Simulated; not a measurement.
The cell is COD entry 1527462, as deposited and not checked against the literature; nothing was relaxed.

An input for YSe: DFT, r2SCAN, PAW with the program's default frozen-core files, scalar-relativistic. The PAW files were made with PBE; their cores are remade for this functional.

Command: `dft run input.yaml --threads 1 --pin off --max-ram 2048MiB --backend cpu --events-out ev --progress --plain --runs-dir out` The run took 7.5 s on 1 thread of Arm Neoverse V1 (shared host), peak memory 0.44 GiB.

```yaml
crystal:
  lattice:
    - [0.0, 2.875, 2.875]
    - [2.875, 0.0, 2.875]
    - [2.875, 2.875, 0.0]
  atoms:
    - { symbol: "Y", position: [0.0, 0.0, 0.0] }
    - { symbol: Se, position: [0.5, 0.5, 0.5] }
kpoints:
  mp_grid: { grid: [7, 7, 7] }
  band_path:
    path:
      - [0.0, 0.0, 0.0]
      - [0.5, 0.0, 0.5]
      - [0.625, 0.25, 0.625]
      - [0.375, 0.375, 0.75]
      - [0.0, 0.0, 0.0]
      - [0.5, 0.5, 0.5]
      - [0.5, 0.25, 0.75]
      - [0.5, 0.0, 0.5]
    npoints: 5
scf:
  occupations: { method: fermi_dirac, width: 0.03 }
hamiltonian:
  xc: r2scan
  pseudopotentials: { kind: paw }
output:
  forces: true
  stress: true
  eigenvalues: true
  efg: { contact_densities: true }
  write_density: true
  write_potential: true
  elf: true
  volumetric_format: npy
```

Set-up and iterations as logged by the program (the results part is left out, to be predicted):

```
Engine: dft
Pseudopotentials: kind: paw
Pseudopotential: Y, paw, valence charge 11, recommended cutoff 500 eV (meta_gga)
Pseudopotential: Se, paw, valence charge 16, recommended cutoff 500 eV (meta_gga)
Functional definition: r2SCAN
  parameter k0 = 0.174
  parameter k1 = 0.065
  parameter a1 = 4.9479
  exchange = r2scan_x(k0 = k0, k1 = k1, a1 = a1)
  correlation = r2scan_c
Crystal: 2 atoms, lattice volume = 47.527 Å³
Basis set: ecut = 500 eV, 1243 PW (Γ), exchange–correlation on 120×120×120 points (64 copies of the dense FFT grid, shifted against one another)
Bands: 18, of which v1, the nominal top of the filled ones, is band 14 counted from 1 (13 counted from 0)
Symmetry: 48 space group operations
Space group: Fm-3m (ITA 225), of the structure as read, at distance tolerance 3.6e-5 Å
k-points: 20 of 343
Non-local potential: Y, projectors of the file, l = 0: 3, l = 1: 2, l = 2: 2, l = 3: 1
Non-local potential: Se, projectors of the file, l = 0: 2, l = 1: 2, l = 2: 3, l = 3: 1
PAW form: soft (Blöchl's): semilocal exchange-correlation on the pseudo side does not see the compensation charge
PAW frozen core: Y, regenerated for the run's functional (the file was generated under x = pbe(κ = 0.804, μ = 0.2195149727645171), c = pbe(β = 0.06672455060314922))
PAW frozen core: Se, regenerated for the run's functional (the file was generated under x = pbe(κ = 0.804, μ = 0.2195149727645171), c = pbe(β = 0.06672455060314922))
PAW one-centre angular grid: Y, 590 points (default); XC on 160 Gauss nodes
PAW one-centre angular grid: Se, 590 points (default); XC on 160 Gauss nodes
Initial density: superposition of atomic densities (neutral atoms: chi_scale 0, normalization atom), corrected by the library's trained network
Initial wavefunctions: pseudopotential atomic-orbital guess
Functional: x = r2scan, c = r2scan; τ floored in thin density (d = 2e-4 eV/Å³)
SCF iter   1: F=—  HF=-9341.834387 eV  |F-HF|=—  |Δ(HF+E_count)|=         —  Δρ=5.91e-3  dr2=2.75e-2  dr2_τ=1.00e-2  ethr=1.77e-3  ⟨swp⟩=6.0  Hψ=1701  notcnv=0
SCF iter   2: F=—  HF=-9341.881147 eV  |F-HF|=—  |Δ(HF+E_count)|=   4.68e-2  Δρ=2.47e-3  dr2=1.31e-3  dr2_τ=7.57e-4  ethr=1.02e-4  ⟨swp⟩=3.9  Hψ=896  notcnv=0  defer=3
SCF iter   3: F=—  HF=-9341.881600 eV  |F-HF|=—  |Δ(HF+E_count)|=   4.52e-4  Δρ=1.28e-3  dr2=3.68e-4  dr2_τ=1.67e-5  ethr=4.83e-6  ⟨swp⟩=2.0  Hψ=632  notcnv=0  defer=3
SCF iter   4: F=—  HF=-9341.881803 eV  |F-HF|=—  |Δ(HF+E_count)|=   2.03e-4  Δρ=4.89e-4  dr2=5.56e-5  dr2_τ=2.98e-6  ethr=1.36e-6  ⟨swp⟩=2.1  Hψ=461  notcnv=0  defer=3
SCF iter   5: F=—  HF=-9341.881809 eV  |F-HF|=—  |Δ(HF+E_count)|=   6.87e-6  Δρ=9.42e-5  dr2=2.92e-6  dr2_τ=1.62e-7  ethr=2.06e-7  ⟨swp⟩=2.0  Hψ=633  notcnv=0  defer=3
SCF iter   6: F=—  HF=-9341.881809 eV  |F-HF|=—  |Δ(HF+E_count)|=   3.80e-7  Δρ=4.91e-5  dr2=1.46e-6  dr2_τ=3.39e-8  ethr=1.08e-8  ⟨swp⟩=2.0  Hψ=633  notcnv=0  defer=3
SCF iter   7: F=-9341.881809 eV  HF=-9341.881809 eV  |F-HF|=7.37e-9  |Δ(HF+E_count)|=   6.51e-8  Δρ=9.26e-6  dr2=5.05e-8  dr2_τ=5.73e-10  ethr=3.70e-10  ⟨swp⟩=6.7  Hψ=2034  notcnv=0
```

Spin polarisation is left out, and whether a magnetic state lies lower isn't shown here.

Task: What pressure will this run report?

Result: 0.47 GPa (positive in compression).

Task: Is there a band gap?

Result: none: with an odd electron count and no spin polarisation the bands can't all be full, a metal in this set-up (in compounds, spin order or a distortion in a larger cell can open a gap).
